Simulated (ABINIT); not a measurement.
# LaP (Fm-3m) in ABINIT: a series of runs

Aim: see how the results for LaP move with the level of theory and the settings. Levels: PBE, PBEsol. Tasks: single point.

All numbers are computed with ABINIT 10.8.3 (patched build); they aren't measurements. Logs are shortened: lines on timing, memory, paths and dates and some standing lists are left out, and cuts for length are marked. The log counts tension as positive stress, the text compression.

### 1 Starting point

It takes space group Fm-3m (No. 225, cubic). Conventional cell: a = 6.025 Å, b = 6.025 Å, c = 6.025 Å, α = 90.00°, β = 90.00°, γ = 90.00°. La (site symmetry m-3m) has 6 P at 3.01 Å as nearest neighbours. P (site symmetry m-3m) has 6 La at 3.01 Å as nearest neighbours.

### 2 Single point, PBE

The input, run.abi:

```
# Pseudopotentials
pp_dirpath "./"
pseudos "La.GGA_PBE-JTH.xml, P.GGA_PBE-JTH.xml"

# Structure
acell 4.2603183566 4.2603183566 4.2603183566 Angstrom
rprim
     0.0000000000     0.7071067812     0.7071067812
     0.7071067812     0.0000000000     0.7071067812
     0.7071067812     0.7071067812     0.0000000000
ntypat 2
znucl 57 15
natom 2
typat 1 2
xred
     0.0000000000     0.0000000000     0.0000000000
     0.5000000000     0.5000000000     0.5000000000

# Plane-wave basis
ecut 25.0
pawecutdg 47.0

# k points
kptopt 1
ngkpt 10 10 10
nshiftk 1
shiftk 0.0 0.0 0.0

# Exchange and correlation
ixc 11

# Bands and occupations
nband 15
occopt 3
tsmear 0.05 eV

# SCF cycle
nstep 100
tolvrs 1.0e-9

# Output
iomode 3
prtwf 0
prtden 0
prteig 0
prtebands 0
enunit 1
```

Potentials or basis: JTH PAW PBE v2.0.

Run with:

```
$ abinit run.abi > log 2>&1
```

run.abo:

```text
.Version 10.8.3 of ABINIT
 Symmetries : space group Fm -3 m (#225); Bravais cF (face-center cubic)
================================================================================
 Values of the parameters that define the memory need of the present run
     intxc =       0    ionmov =       0      iscf =      17    lmnmax =      32
     lnmax =       8     mgfft =      40  mpssoang =       4    mqgrid =    3001
     natom =       2  nloc_mem =       2    nspden =       1   nspinor =       1
    nsppol =       1      nsym =      48    n1xccc =       1    ntypat =       2
    occopt =       3   xclevel =       2
       mpw =        2223          nfft =       64000          nkpt =          47
 PAW method is used; the additional fine FFT grid is defined by:
   mgfftf=        50    nfftf =    125000
================================================================================
================================================================================

--------------------------------------------------------------------------------
------------- Echo of variables that govern the present computation ------------
--------------------------------------------------------------------------------
 -outvars: echo values of preprocessed input variables --------
            acell      8.0508349032E+00  8.0508349032E+00  8.0508349032E+00 Bohr
              amu      1.38905500E+02  3.09737620E+01
             ecut      2.50000000E+01 Hartree
           enunit           1
              ixc          11
         kptrlatt       10    0    0      0   10    0      0    0   10
          kptrlen      8.05083490E+01
            natom           2
            nband          15
            ngfft          40      40      40
          ngfftdg          50      50      50
             nkpt          47
            nstep         100
             nsym          48
           ntypat           2
           occopt           3
        pawecutdg      4.70000000E+01 Hartree
         pawxcdev           0
           prtden           0
        prtebands           0
           prteig           0
            prtwf           0
            rprim      0.0000000000E+00  7.0710678120E-01  7.0710678120E-01
                       7.0710678120E-01  0.0000000000E+00  7.0710678120E-01
                       7.0710678120E-01  7.0710678120E-01  0.0000000000E+00
          spgroup         225
           tolvrs      1.00000000E-09
           tsmear      1.83746611E-03 Hartree
            typat      1  2
           useylm           1
           xangst      0.0000000000E+00  0.0000000000E+00  0.0000000000E+00
                       3.0125000000E+00  3.0125000000E+00  3.0125000000E+00
            xcart      0.0000000000E+00  0.0000000000E+00  0.0000000000E+00
                       5.6927999543E+00  5.6927999543E+00  5.6927999543E+00
             xred      0.0000000000E+00  0.0000000000E+00  0.0000000000E+00
                       5.0000000000E-01  5.0000000000E-01  5.0000000000E-01
            znucl       57.00000   15.00000

================================================================================

 chkinp: Checking input parameters for consistency.

================================================================================
== DATASET  1 ==================================================================

--- !DatasetInfo
iteration_state: {dtset: 1, }
dimensions: {natom: 2, nkpt: 47, mband: 15, nsppol: 1, nspinor: 1, nspden: 1, mpw: 2223, }
cutoff_energies: {ecut:  25.0, pawecutdg:  47.0, }
electrons: {nelect:   1.60000000E+01, charge:   0.00000000E+00, occopt:   3.00000000E+00, tsmear:   1.83746611E-03, }
meta: {optdriver: 0, ionmov: 0, optcell: 0, iscf: 17, paral_kgb: 0, }
...

 Exchange-correlation functional for the present dataset will be:
  GGA: Perdew-Burke-Ernzerhof functional - ixc=11
  J.P.Perdew, K.Burke, M.Ernzerhof, PRL 77, 3865 (1996)

 Real(R)+Recip(G) space primitive vectors, cartesian coordinates (Bohr,Bohr^-1):
 R(1)=  0.0000000  5.6928000  5.6928000  G(1)= -0.0878302  0.0878302  0.0878302
 R(2)=  5.6928000  0.0000000  5.6928000  G(2)=  0.0878302 -0.0878302  0.0878302
 R(3)=  5.6928000  5.6928000  0.0000000  G(3)=  0.0878302  0.0878302 -0.0878302
 Unit cell volume ucvol=  3.6898420E+02 bohr^3
 Angles (23,13,12)=  6.00000000E+01  6.00000000E+01  6.00000000E+01 degrees

 Coarse grid specifications (used for wave-functions):

 getcut: wavevector=  0.0000  0.0000  0.0000  ngfft=  40  40  40
         ecut(hartree)=     25.000   => boxcut(ratio)=   2.20741

 getcut : COMMENT -
  Note that boxcut > 2.2 ; recall that boxcut=Gcut(box)/Gcut(sphere) = 2
  is sufficient for exact treatment of convolution.
  Such a large boxcut is a waste : you could raise ecut
  e.g. ecut=   30.454249 Hartrees makes boxcut=2

 Fine grid specifications (used for densities):

 getcut: wavevector=  0.0000  0.0000  0.0000  ngfft=  50  50  50
         ecut(hartree)=     47.000   => boxcut(ratio)=   2.01321

--- Pseudopotential description ------------------------------------------------
- pspini: atom type   1  psp file is ./La.GGA_PBE-JTH.xml
 Pseudopotential format is: paw10
 basis_size (lnmax)=  8 (lmn_size= 32), orbitals=   0   0   1   1   2   2   3   3
 Spheres core radius: rc_sph= 2.51647158
 Shapefunction is SIN type: shapef(r)=[sin(pi*r/rshp)/(pi*r/rshp)]**2
 Radius for shape functions =  1.95079210
 Compensation charge density is not taken into account in XC energy/potential

- pspini: atom type   2  psp file is ./P.GGA_PBE-JTH.xml
 Pseudopotential format is: paw10
 basis_size (lnmax)=  4 (lmn_size=  8), orbitals=   0   0   1   1
 Spheres core radius: rc_sph= 1.60765221
 Shapefunction is SIN type: shapef(r)=[sin(pi*r/rshp)/(pi*r/rshp)]**2
 Radius for shape functions =  1.60765221
 Compensation charge density is not taken into account in XC energy/potential

   1.02390519E+03                                ecore*ucvol(ha*bohr**3)
--------------------------------------------------------------------------------

[... 7 lines left out ...]

     iter   Etot(hartree)      deltaE(h)  residm     nres2
 ETOT  1  -38.652244265961    -3.865E+01 2.065E-01 2.733E+00
 ETOT  2  -38.789113078258    -1.369E-01 5.859E-03 5.350E-01
 ETOT  3  -38.789058100548     5.498E-05 1.995E-03 1.375E-01
 ETOT  4  -38.789130782407    -7.268E-05 5.865E-03 3.681E-03
 ETOT  5  -38.789148340419    -1.756E-05 9.581E-04 2.631E-04
 ETOT  6  -38.789148813913    -4.735E-07 2.741E-04 6.313E-05
 ETOT  7  -38.789148934557    -1.206E-07 2.245E-04 6.802E-06
 ETOT  8  -38.789148941734    -7.177E-09 2.832E-04 2.673E-07
 ETOT  9  -38.789148941459     2.750E-10 4.364E-04 2.600E-08
 ETOT 10  -38.789148941583    -1.249E-10 2.819E-04 6.716E-09
 ETOT 11  -38.789148941554     2.902E-11 2.741E-04 1.310E-10

 At SCF step   11       nres2   =  1.31E-10 < tolvrs=  1.00E-09 =>converged.

 Cartesian components of stress tensor (hartree/bohr^3)
  sigma(1 1)= -3.95367105E-05  sigma(3 2)=  0.00000000E+00
  sigma(2 2)= -3.95367105E-05  sigma(3 1)=  0.00000000E+00
  sigma(3 3)= -3.95367105E-05  sigma(2 1)=  0.00000000E+00

--- !ResultsGS
iteration_state: {dtset: 1, }
comment   : Summary of ground state results
lattice_vectors:
- [  0.0000000,   5.6928000,   5.6928000, ]
- [  5.6928000,   0.0000000,   5.6928000, ]
- [  5.6928000,   5.6928000,   0.0000000, ]
lattice_lengths: [   8.05083,    8.05083,    8.05083, ]
lattice_angles: [ 60.000,  60.000,  60.000, ] # degrees, (23, 13, 12)
lattice_volume:   3.6898420E+02
convergence: {deltae:  2.902E-11, res2:  1.310E-10, residm:  2.741E-04, diffor: null, }
etotal    :  -3.87891489E+01
entropy   :   0.00000000E+00
fermie    :   1.60951299E-01
cartesian_stress_tensor: # hartree/bohr^3
- [ -3.95367105E-05,   0.00000000E+00,   0.00000000E+00, ]
- [  0.00000000E+00,  -3.95367105E-05,   0.00000000E+00, ]
- [  0.00000000E+00,   0.00000000E+00,  -3.95367105E-05, ]
pressure_GPa:   1.1632E+00
xred      :
- [  0.0000E+00,   0.0000E+00,   0.0000E+00, La]
- [  5.0000E-01,   5.0000E-01,   5.0000E-01,  P]
cartesian_forces: # hartree/bohr
- [ -0.00000000E+00,  -0.00000000E+00,  -0.00000000E+00, ]
- [ -0.00000000E+00,  -0.00000000E+00,  -0.00000000E+00, ]
force_length_stats: {min:   0.00000000E+00, max:   0.00000000E+00, mean:   0.00000000E+00, }
...

 Integrated electronic density in atomic spheres:
 ------------------------------------------------
 Atom  Sphere_radius  Integrated_density
    1        2.51647          7.89377095
    2        1.60765          1.57528636

================================================================================

 ----iterations are completed or convergence reached----

 Mean square residual over all n,k,spin=   59.587E-08; max=  27.413E-05
 reduced coordinates (array xred) for    2 atoms
       0.000000000000      0.000000000000      0.000000000000
       0.500000000000      0.500000000000      0.500000000000
 rms dE/dt=  0.0000E+00; max dE/dt=  0.0000E+00; dE/dt below (all hartree)
    1       0.000000000000      0.000000000000      0.000000000000
    2       0.000000000000      0.000000000000      0.000000000000

 cartesian coordinates (angstrom) at end:
    1      0.00000000000000     0.00000000000000     0.00000000000000
    2      3.01250000002270     3.01250000002270     3.01250000002270

 cartesian forces (hartree/bohr) at end:
    1     -0.00000000000000    -0.00000000000000    -0.00000000000000
    2     -0.00000000000000    -0.00000000000000    -0.00000000000000
 frms,max,avg= 0.0000000E+00 0.0000000E+00   0.000E+00  0.000E+00  0.000E+00 h/b

 cartesian forces (eV/Angstrom) at end:
    1     -0.00000000000000    -0.00000000000000    -0.00000000000000
    2     -0.00000000000000    -0.00000000000000    -0.00000000000000
 frms,max,avg= 0.0000000E+00 0.0000000E+00   0.000E+00  0.000E+00  0.000E+00 e/A
 length scales=  8.050834903152  8.050834903152  8.050834903152 bohr
              =  4.260318356600  4.260318356600  4.260318356600 angstroms
 Fermi (or HOMO) energy (eV) =   4.37971   Average Vxc (eV)=  -9.96964
 Eigenvalues (   eV  ) for nkpt=  47  k points:
 kpt#   1, nband= 15, wtk=  0.00100, kpt=  0.0000  0.0000  0.0000 (reduced coord)
 -27.41924  -10.93239  -10.93239  -10.93239   -4.82281    4.45018    4.45018    4.45018
   6.14420    6.14420    6.14420    6.98931    6.98931    7.03858    7.60481
 prteigrs : prtvol=0 or 1, do not print more k-points.

--- !EnergyTerms
iteration_state     : {dtset: 1, }
comment             : Components of total free energy in Hartree
kinetic             :  1.22979488289363E+01
hartree             :  4.25139304215609E+00
xc                  : -1.27604716815943E+01
Ewald energy        : -3.46604696495664E+01
psp_core            :  2.77492967697513E+00
local_psp           : -1.39089002508343E+01
PAW spherical_terms :  3.21648454504520E+00
internal            : -3.87890854888823E+01
'-kT*entropy'       : -6.45129432750102E-05
total_energy        : -3.87891500018256E+01
total_energy_eV     : -1.05550654285297E+03
...

--- !EnergyTermsDC
iteration_state     : {dtset: 1, }
comment             : '"Double-counting" decomposition of free energy'
band_energy         : -4.10390369809109E+00
Ewald energy        : -3.46604696495664E+01
psp_core            :  2.77492967697513E+00
xc_dc               : -6.11815170920712E+00
PAW spherical_terms :  3.31851095127835E+00
internal            : -3.87890844286112E+01
'-kT*entropy'       : -6.45129432750102E-05
total_energy_dc     : -3.87891489415544E+01
total_energy_dc_eV  : -1.05550651400152E+03
...

--- !EnergyTermsWithPAWCore
iteration_state     : {dtset: 1, }
comment             : 'Components of total free energy, including PAW core contributions'
Total energy        : -8.83567851716177E+03
Total energy DC     : -8.83567851610150E+03
Total energy (eV)   : -2.40431060875806E+05
Total energy DC (eV): -2.40431060846954E+05
...

 Cartesian components of stress tensor (hartree/bohr^3)
  sigma(1 1)= -3.95367105E-05  sigma(3 2)=  0.00000000E+00
  sigma(2 2)= -3.95367105E-05  sigma(3 1)=  0.00000000E+00
  sigma(3 3)= -3.95367105E-05  sigma(2 1)=  0.00000000E+00

-Cartesian components of stress tensor (GPa)         [Pressure=  1.1632E+00 GPa]
- sigma(1 1)= -1.16321018E+00  sigma(3 2)=  0.00000000E+00
- sigma(2 2)= -1.16321018E+00  sigma(3 1)=  0.00000000E+00
- sigma(3 3)= -1.16321018E+00  sigma(2 1)=  0.00000000E+00

== END DATASET(S) ==============================================================
================================================================================

 -outvars: echo values of variables after computation  --------
            acell      8.0508349032E+00  8.0508349032E+00  8.0508349032E+00 Bohr
           etotal     -3.8789148942E+01
            fcart     -0.0000000000E+00 -0.0000000000E+00 -0.0000000000E+00
                      -0.0000000000E+00 -0.0000000000E+00 -0.0000000000E+00
            rprim      0.0000000000E+00  7.0710678120E-01  7.0710678120E-01
                       7.0710678120E-01  0.0000000000E+00  7.0710678120E-01
                       7.0710678120E-01  7.0710678120E-01  0.0000000000E+00
           strten     -3.9536710518E-05 -3.9536710518E-05 -3.9536710518E-05
                       0.0000000000E+00  0.0000000000E+00  0.0000000000E+00
           xangst      0.0000000000E+00  0.0000000000E+00  0.0000000000E+00
                       3.0125000000E+00  3.0125000000E+00  3.0125000000E+00
             xred      0.0000000000E+00  0.0000000000E+00  0.0000000000E+00
                       5.0000000000E-01  5.0000000000E-01  5.0000000000E-01
 Calculation completed.
```

It took 63 s on 1 thread of Arm Neoverse V1, shared host; peak memory 0.19 GiB.

Results:

```yaml
Free_energy: -1055.5065 eV
Pressure: 1.2 GPa
Band_gap_on_the_k_mesh: none (metal or under the smearing width)
Valence_electrons_inside_the_program's_atomic_spheres: La 7.89; P 1.58
```

### 3 Single point, PBE

Changes to run.abi since step 2:

```diff
@@ -5,3 +5,3 @@
 # Structure
-acell 4.2603183566 4.2603183566 4.2603183566 Angstrom
+acell 8.0508348978 8.0508348978 8.0508348978
 rprim
@@ -14,5 +14,5 @@
 typat 1 2
-xred
+xcart
      0.0000000000     0.0000000000     0.0000000000
-     0.5000000000     0.5000000000     0.5000000000
+     5.6927999504     5.6927999504     5.6927999504
 
@@ -24,3 +24,3 @@
 kptopt 1
-ngkpt 10 10 10
+ngkpt 6 6 6
 nshiftk 1
@@ -46,2 +46,3 @@
 prtebands 0
-enunit 1
+enunit 2
+prtvol 2
```

Potentials or basis: JTH PAW PBE v2.0.

Run with:

```
$ abinit run.abi > log 2>&1
```

Run time: 23 s. Hardware: 1 thread of Arm Neoverse V1, shared host; peak memory 0.14 GiB.

The run converged. Its results:

```
Free energy                                           : -1055.4989 eV
Pressure                                              : 1.2 GPa
Band gap on the k mesh                                : none (metal or under the smearing width)
Valence electrons inside the program's atomic spheres : La 7.89; P 1.58
```

Levels at points of the mesh, in eV from the Fermi level:
```csv
k point,band 4,band 5,band 6,band 7,band 8,band 9,band 10,band 11,band 12,band 13
"(0.00, 0.00, 0.00)",-15.32,-9.21,0.06,0.06,0.06,1.75,1.75,1.75,2.60,2.60
"(0.50, 0.00, 0.00)",-15.37,-7.72,-3.09,-1.71,-1.71,2.49,2.79,2.79,3.07,3.07
"(0.50, 0.50, 0.00)",-15.52,-8.83,-0.93,-0.15,-0.15,-0.12,2.93,2.97,3.04,3.04
```

Spin-orbit coupling is left out, which matters for the levels of La.

### 4 Single point, PBEsol

Changes to run.abi since step 3:

```diff
@@ -5,3 +5,3 @@
 # Structure
-acell 8.0508348978 8.0508348978 8.0508348978
+acell 4.2603183566 4.2603183566 4.2603183566 Angstrom
 rprim
@@ -19,3 +19,3 @@
 # Plane-wave basis
-ecut 25.0
+ecut 680.284656 eV
 pawecutdg 47.0
@@ -29,3 +29,3 @@
 # Exchange and correlation
-ixc 11
+ixc -116133
 
@@ -46,3 +46,2 @@
 prtebands 0
-enunit 2
-prtvol 2
+enunit 1
```

Run with:

```
$ abinit run.abi > log 2>&1
```

It took 27 s on 1 thread of Arm Neoverse V1, shared host; peak memory 0.14 GiB.

The run converged. Its results:

```yaml
Free_energy: -1055.6978 eV
Pressure: -1.5 GPa
Band_gap_on_the_k_mesh: none (metal or under the smearing width)
Valence_electrons_inside_the_program's_atomic_spheres: La 7.89; P 1.57
```

Levels at points of the mesh, in eV from the Fermi level:
| k point | band 4 | band 5 | band 6 | band 7 | band 8 | band 9 | band 10 | band 11 | band 12 | band 13 |
| --- | --- | --- | --- | --- | --- | --- | --- | --- | --- | --- |
| (0.00, 0.00, 0.00) | -15.26 | -9.19 | 0.09 | 0.09 | 0.09 | 1.71 | 1.71 | 1.71 | 2.59 | 2.59 |
| (0.50, 0.00, 0.00) | -15.32 | -7.68 | -3.12 | -1.71 | -1.71 | 2.50 | 2.82 | 2.82 | 3.12 | 3.12 |
| (0.50, 0.50, 0.00) | -15.47 | -8.81 | -0.93 | -0.19 | -0.13 | -0.13 | 2.97 | 3.01 | 3.09 | 3.09 |

Caveat: the PAW data sets were made with another functional, which shifts forces and pressure a little. Spin-orbit coupling is left out, which matters for the levels of La.

### 5 Overview

```tsv
level	k mesh	gap on the mesh (eV)	pressure (GPa)
PBE	10 × 10 × 10	none	1.2
PBE	6 × 6 × 6	none	1.2
PBEsol	6 × 6 × 6	none	-1.5
```

Alike in all rows: task single point; potentials or basis JTH PAW PBE v2.0; no spin polarisation; cell as given; cutoff (eV) 680; smearing fermi-dirac 0.05 eV.

Every run on the cell as given and a fine mesh finds a metal. The pressure there spans -1.5 GPa (PBEsol) to 1.2 GPa (PBE); a positive pressure means that this level wants a larger cell, a negative one a smaller.

Caveats: the PAW data sets were made with another functional, which shifts forces and pressure a little (some runs).

Total energies depend on the potentials used, so only differences within one code and one set of settings carry meaning.
